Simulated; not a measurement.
Ni3Pt: equation of state with LDA

The system is Ni3Pt.

```xyz
4
Lattice="3.6246 0.0000 0.0000 0.0000 3.6246 0.0000 0.0000 0.0000 3.6246" Properties=species:S:1:pos:R:3 pbc="T T T"
Pt    0.0000    0.0000    0.0000
Ni    1.8123    1.8123    0.0000
Ni    0.0000    1.8123    1.8123
Ni    1.8123    0.0000    1.8123
```

The cell comes from a database or a generator and needn't be the stable form of this composition.

```yaml
Program: an electronic-structure code
Task: equation of state
Functional: LDA
Potentials_or_basis: all-electron LAPW, scalar-relativistic
Basis_error_allowed: 0.002 eV/atom
k_mesh: 7 × 7 × 7
Occupations: fermi-dirac, width 0.05 eV
Spin: collinear spin, ferromagnetic start
Starting_moments: "[0.0, 1.0, 1.0, 1.0] μB"
```

```yaml
Equilibrium_volume: 11.30 Å³/atom
Bulk_modulus: 264 GPa
Pressure_derivative_of_the_bulk_modulus: 5.0
```

Energy against volume, from the lowest point:
```tsv
volume (Å³/atom)	energy (meV/atom)
11.190	0.00
11.428	0.25
11.666	8.22
11.904	23.03
12.143	43.87
12.381	70.01
12.619	100.79
```

All runs of the series together: 2 min on 4 threads of Arm Neoverse V1 (shared host).

Spin-orbit coupling is left out, which matters for the levels of Pt.
